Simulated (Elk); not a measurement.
**Where the states of SmZn lie**

```
Sm Zn
1.0
     3.62381    0.00000    0.00000
     0.00000    3.62381    0.00000
     0.00000    0.00000    3.62381
Sm Zn
1 1
Direct
  0.00000 0.00000 0.00000
  0.50000 0.50000 0.50000
```

The cell is the one relaxed in the Materials Project (mp-2165), not relaxed further here; entries there can be hypothetical.

Where the f shell is localised, expect the real compound to differ from this run without U.

Runs of this kind can end on a higher state of the open shell or of the magnetic order, so this needn't be the ground state of the method.

No spin–orbit coupling, which matters for the heavy atoms here.

Theory: DFT, PBE, all-electron APW+lo, Dirac cores, scalar-relativistic bands in Elk 11.2.3 with local patches.

The runs use a Γ-centred 8×8×8 k mesh, Fermi–Dirac smearing of 0.0816 eV, R·Kmax = 8 on the mean sphere radius, lmax = 10, spin-polarised from start moments Sm1 up, ending with a cell moment of 6.07 μB; no run of a second program bears this one out, and levels, gaps and moments can depend on Elk's basis and start.

States per eV and cell, averaged over 0.4 eV, from -7.4 to 6.6 eV, with energies (bin centres) from the Fermi level; empty bins are left out. The partial columns, the largest 5 alone, are parts inside the muffin-tin spheres by angular momentum, or the part between the spheres (interstitial), summed over atoms of an element and both spins.

```
E (eV)  spin-up  spin-down  Sm f   Zn d  interstitial  Sm d  Zn p
  -7.4     2.98       2.47  0.00   5.24          0.18  0.02  0.00
  -7.0     8.65       8.65  0.01  16.68          0.52  0.04  0.00
  -6.6     1.37       1.85  0.00   3.10          0.09  0.00  0.00
  -6.2     0.07       0.03  0.00   0.00          0.05  0.00  0.00
  -5.8     0.11       0.07  0.00   0.00          0.10  0.00  0.00
  -5.4     0.15       0.11  0.00   0.00          0.14  0.00  0.00
  -5.0     0.21       0.15  0.00   0.00          0.18  0.00  0.01
  -4.7     0.31       0.21  0.00   0.01          0.26  0.01  0.01
  -4.3     0.69       0.34  0.01   0.02          0.48  0.06  0.01
  -3.9     0.72       0.79  0.01   0.03          0.68  0.12  0.02
  -3.5     0.21       0.65  0.01   0.02          0.38  0.08  0.01
  -3.1     0.07       0.17  0.00   0.00          0.11  0.03  0.01
  -2.7     0.06       0.06  0.00   0.00          0.06  0.01  0.01
  -2.3     0.10       0.03  0.00   0.00          0.08  0.01  0.02
  -2.0     0.24       0.06  0.01   0.00          0.17  0.04  0.04
  -1.6     0.65       0.15  0.06   0.01          0.42  0.12  0.12
  -1.2     1.16       0.36  0.22   0.02          0.73  0.22  0.21
  -0.8     3.15       0.77  2.44   0.02          0.84  0.25  0.25
  -0.4     8.81       0.90  8.05   0.04          0.97  0.28  0.24
   0.0     5.97       0.59  5.30   0.03          0.69  0.30  0.16
   0.4     2.30       0.57  1.36   0.03          0.77  0.44  0.19
   0.7     0.88       0.79  0.23   0.03          0.73  0.41  0.19
   1.1     0.30       0.80  0.06   0.03          0.51  0.34  0.11
   1.5     0.96       0.32  0.07   0.02          0.53  0.50  0.09
   1.9     1.10       0.66  0.15   0.03          0.70  0.60  0.15
   2.3     1.06       1.52  0.26   0.04          1.01  0.89  0.24
   2.7     0.86       1.43  0.40   0.03          0.80  0.74  0.23
   3.1     0.62       3.49  2.51   0.04          0.73  0.55  0.18
   3.4     0.89       7.98  7.27   0.06          0.75  0.60  0.09
   3.8     0.95       5.04  4.53   0.06          0.57  0.70  0.06
   4.2     0.58       2.36  1.70   0.04          0.44  0.62  0.06
   4.6     0.53       1.19  0.41   0.05          0.45  0.67  0.05
   5.0     0.49       1.00  0.21   0.05          0.44  0.65  0.05
   5.4     0.48       0.64  0.10   0.03          0.34  0.50  0.06
   5.8     0.61       0.65  0.09   0.03          0.37  0.56  0.08
   6.1     0.76       0.51  0.07   0.02          0.35  0.59  0.10
   6.5     0.58       0.49  0.07   0.02          0.29  0.49  0.09
```

**Question.** Which of the resolved shells contributes most within 0.3 eV of the Fermi level?

**Answer.** Sm f, with 76 % of all states there; Sm d follows with 6 %.

**Question.** Where is the centre of the filled Sm f states between -15 eV and the top of the filled states?

**Answer.** -0.43 eV from the Fermi level.

Run time: the Elk run behind this (2 atoms in its input) took 3.7 min (wall time) on one thread (processor not recorded).
